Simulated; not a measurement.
CdCl2:

```
Cd Cl
1.0
     1.92500    1.11140    5.82000
    -1.92500    1.11140    5.82000
     0.00000   -2.22280    5.82000
Cd Cl
1 2
Direct
  0.00000 0.00000 0.00000
  0.75000 0.75000 0.75000
  0.25000 0.25000 0.25000
```

Base run:

```yaml
Program: an electronic-structure code
Functional: r2SCAN
Potentials_or_basis: built-in PAW
Cutoff: "500 eV (not typed: the program's choice for these potentials)"
k_mesh: 8 × 8 × 8
Occupations: fermi-dirac, width 0.05 eV
Spin: no spin polarisation
```

Its results: band gap on the k mesh 4.05 eV, indirect (least direct gap 4.25 eV); pressure -0.2 GPa; largest force 0.200 eV/Å.

The run is repeated on the same cell with these changes: functional from r2SCAN to PBEsol; cutoff from 500 eV (not typed: the program's choice for these potentials) to 420 eV (not typed: the program's choice for these potentials). What comes out?

Band gap on the k mesh 3.27 eV, indirect (least direct gap 3.48 eV); pressure -1.4 GPa; largest force 0.319 eV/Å.

r2SCAN gives the wider gap, since meta-GGAs in the generalised Kohn-Sham scheme recover part of the derivative discontinuity.

Caveats: the cell's inner coordinates are idealised or old, which leaves forces on the atoms; the PAW data sets come from PBE, with cores solved anew for the run's functional, which leaves a small shift of forces and pressure.

Wall times with 3 atoms in the input: PBEsol band structure, 7 s; r2SCAN band structure, 16 s. They ran on 2 threads of Arm Neoverse V1. Launch command: `dft run input.yaml --threads 2 --pin off --max-ram 5632MiB --backend cpu --events-out ev --progress --plain --runs-dir out`. This isn't a like-for-like benchmark. The hosts were shared with other jobs. The program was a development build.
